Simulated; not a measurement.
# ScCd: straining the crystal, a stretch of c alone

An exercise on one series of results from a longer session: the logs are not shown, and one member is left open.

Computed with an electronic-structure code (DFT PBE, scalar-relativistic, plane waves, PAW, unless a step's input says otherwise).

## The structure to begin with

The structure is cubic, space group Pm-3m (No. 221). Conventional cell: a = 3.526 Å, b = 3.526 Å, c = 3.526 Å, α = 90.00°, β = 90.00°, γ = 90.00°. Sc (site symmetry m-3m) has 8 Cd at 3.05 Å as nearest neighbours. Cd (site symmetry m-3m) has 8 Sc at 3.05 Å as nearest neighbours.

As a file:

```xyz
2
Lattice="3.5263 0.0000 0.0000 0.0000 3.5263 0.0000 0.0000 0.0000 3.5263" Properties=species:S:1:pos:R:3 pbc="T T T"
Sc    1.7631    1.7631    1.7631
Cd    0.0000    0.0000    0.0000
```

Source of the structure: the Materials Project (structure only).

Set-up of the first run:

(A quick probe on a coarse mesh, which set the mesh and smearing, is not shown.)

input.yaml reads:

```yaml
crystal:
  lattice:
    - [3.52625559, 0.0, 0.0]
    - [0.0, 3.52625559, 0.0]
    - [0.0, 0.0, 3.52625559]
  atoms:
    - { symbol: Sc, position: [0.5, 0.5, 0.5] }
    - { symbol: Cd, position: [0.0, 0.0, 0.0] }
basis:
  ecutwfc: 420
kpoints:
  mp_grid: { grid: [12, 12, 12] }
hamiltonian:
  xc: pbe
scf:
  occupations: { method: gaussian, width: 0.1 }
output:
  forces: true
  stress: true
  eigenvalues: true
relax:
  adjacent_minimum: "off"
  f_tol: 0.005
  max_steps: 80
  cell: { stress_tol: 0.05 }
```

Steps of the session up to this table: The relaxation; The unstrained reference; At -1.0 %; Strain +1.0 %; The cell strained by -2.0 %; Strain +2.0 %; At -3.0 %; The cell strained by +3.0 %.

One of the session's tables, all rows but one given; the rest of the session is left out.

Lengths are those of the vectors of the cell that was run; stresses in GPa:

| strain (%) | ΔE (meV/atom) | c (Å) |
| --- | --- | --- |
| -3.0 | 5.6 | 3.437 |
| -2.0 | ? | ? |
| -1.0 | 0.6 | 3.508 |
| +0.0 | 0.0 | 3.543 |
| +1.0 | 0.6 | 3.578 |
| +2.0 | 2.4 | 3.614 |
| +3.0 | 5.2 | 3.649 |

Estimate the missing values for strain (%) = -2.0.

Worked estimate for «ΔE (meV/atom)». A straight line through the neighbours (-3.0, 5.6) and (-1.0, 0.6) gives 5.6 + (0.6 − 5.6) × (-2.0 + 3.0) / (-1.0 + 3.0) = 3.1; a parabola fitted to 3 rows on both sides gives 2.5.

**Answer.** ΔE (meV/atom): 2.4; c (Å): 3.472. In «ΔE (meV/atom)» the line misses by +0.7 and the parabola by +0.1.

ΔE is over the unstrained cell. Stress in GPa, positive in compression, on the Cartesian axes of the input. 

Wall-clock times with 2 atoms in the input: PBE single point (8 runs), 0.48 to 3.1 s each on 1 to 4 threads; PBE cell relaxation, 3.8 s on 4 threads. They ran on AMD EPYC 7R43 (Zen 3), where recorded. Launch command of the longest: `dft run input.yaml --threads 4 --pin off --max-ram 9216MiB --backend cpu --events-out ev --progress --plain --runs-dir out`. Each time covers all that its run computed. Some hosts were shared, and the program was a development build.
